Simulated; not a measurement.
LaHg, DFT, LDA, PAW with the program's default frozen-core files, scalar-relativistic, run on 1 thread of Intel(R) Xeon(R) 6975P-C (Granite Rapids) on a shared host.

The cell is COD entry 1523850, as deposited and not checked against the literature; nothing was relaxed.

Command: `dft run input.yaml --threads 1 --pin off --max-ram 2048MiB --backend cpu --events-out ev --progress --plain --runs-dir out`

```yaml
crystal:
  lattice:
    - [3.837, 0.0, 0.0]
    - [0.0, 3.837, 0.0]
    - [0.0, 0.0, 3.837]
  atoms:
    - { symbol: La, position: [0.5, 0.5, 0.5] }
    - { symbol: Hg, position: [0.0, 0.0, 0.0] }
kpoints:
  mp_grid: { grid: [11, 11, 11] }
  band_path:
    path:
      - [0.0, 0.0, 0.0]
      - [0.0, 0.5, 0.0]
      - [0.5, 0.5, 0.0]
      - [0.0, 0.0, 0.0]
      - [0.5, 0.5, 0.5]
      - [0.0, 0.5, 0.0]
      - [0.5, 0.5, 0.5]
      - [0.5, 0.5, 0.0]
    npoints: 5
scf:
  occupations: { method: fermi_dirac, width: 0.08 }
hamiltonian:
  xc: lda
  pseudopotentials: { kind: paw }
output:
  forces: true
  stress: true
  eigenvalues: true
  efg: { contact_densities: true }
```

(1) How large is the problem that the program sets up?

(2) About how long does it take, and how much memory does it use?

(3) And the same cell and mesh by all-electron LAPW, asked for forces, stress, eigenvalues and the same band path, on the same hardware?

Answers

(1) 56 irreducible k-points, 1141 plane waves at Γ, 20 bands.

(2) 4.5 s of wall time for 6 SCF iterations, with a peak of 0.5 GiB. Times on shared machines scatter by tens of per cent.

(3) 12 s, peak memory 0.41 GiB.
